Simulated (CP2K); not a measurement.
Runs of CP2K 2026.2 on MnO. Symmetry: Fm-3m, No. 225, cubic system. The conventional cell has a = 4.448 Å, b = 4.448 Å, c = 4.448 Å, α = 90.00°, β = 90.00°, γ = 90.00°. Mn (site symmetry m-3m) has 6 O at 2.22 Å as nearest neighbours. O (site symmetry m-3m) is surrounded by 6 Mn at 2.22 Å. The cell is a database's computed one.

```tsv
task	level	potentials or basis	cell	smearing	EPS_DEFAULT	NGRIDS	points a segment of the path (NPOINTS)	bands added on the path	CUTOFF of the grids	pressure (GPa)	moment (μB)
band structure	r2SCAN	POTENTIAL_UZH Mn GTH-SCAN-q15, O GTH-SCAN-q6; TZVP-MOLOPT-SCAN-GTH basis	as given	fermi-dirac 0.01 eV	1.0E-10	4	6	6	850 Ry	2.0	5.00
band structure	PBE	POTENTIAL_UZH Mn GTH-PBE-q15, O GTH-PBE-q6; TZVP-MOLOPT-PBE-GTH basis	as given	fermi-dirac 0.0259 eV	1.0E-9	4	10	2	600 Ry	(a)	4.86
band structure	PBEsol	POTENTIAL_UZH Mn GTH-PBE-q15, O GTH-PBE-q6; TZVP-MOLOPT-PBE-GTH basis	as given	fermi-dirac 0.1 eV	1.0E-9	4	8	2	600 Ry	-4.2	4.81
band structure	LDA	GTH_POTENTIALS Mn GTH-PADE-q15, O GTH-PADE-q6; TZVP-MOLOPT-PBE-GTH basis	as given	fermi-dirac 0.05 eV	1.0E-9	5	10	4	600 Ry	(b)	4.80
single point	PBE	POTENTIAL_UZH Mn GTH-PBE-q15, O GTH-PBE-q6; TZVP-MOLOPT-PBE-GTH basis	as given	fermi-dirac 0.05 eV	1.0E-10	4	-	-	600 Ry	3.0	4.85
single point	PBE	POTENTIAL_UZH Mn GTH-PBE-q15, O GTH-PBE-q6; TZVP-MOLOPT-PBE-GTH basis	atoms moved at random, drawn with an rms of 0.05 Å	fermi-dirac 0.05 eV	1.0E-10	4	-	-	600 Ry	3.7	4.87
```

Alike in all rows: spin collinear, ferromagnetic start; k mesh 10 × 10 × 10.

Question: Estimate the missing entries.

Answer: (a) 3.1; (b) -12.8.

Caveats: the basis of atomic orbitals isn't converged, which shifts pressures, moduli and gaps; a cell with one magnetic atom can't hold antiferromagnetic order, which such compounds often take; the potentials were made for another functional, which shifts forces and pressure (some runs).

Wall-clock times with 2 atoms in the input: PBEsol band structure, 4.6 min on 2 threads; LDA band structure, 5.1 min on 2 threads; r2SCAN band structure, 5.7 min on 2 threads; PBE band structure, 7.8 min on 2 threads; PBE single point (2 runs), 8.2 to 8.3 min each on one thread. They ran on Arm Neoverse V1. Launch command of the longest: `OMP_NUM_THREADS=1 cp2k.psmp -i mno_scf.inp -o mno_scf.out`. This isn't a like-for-like benchmark. The hosts were shared with other jobs, which can slow a run.
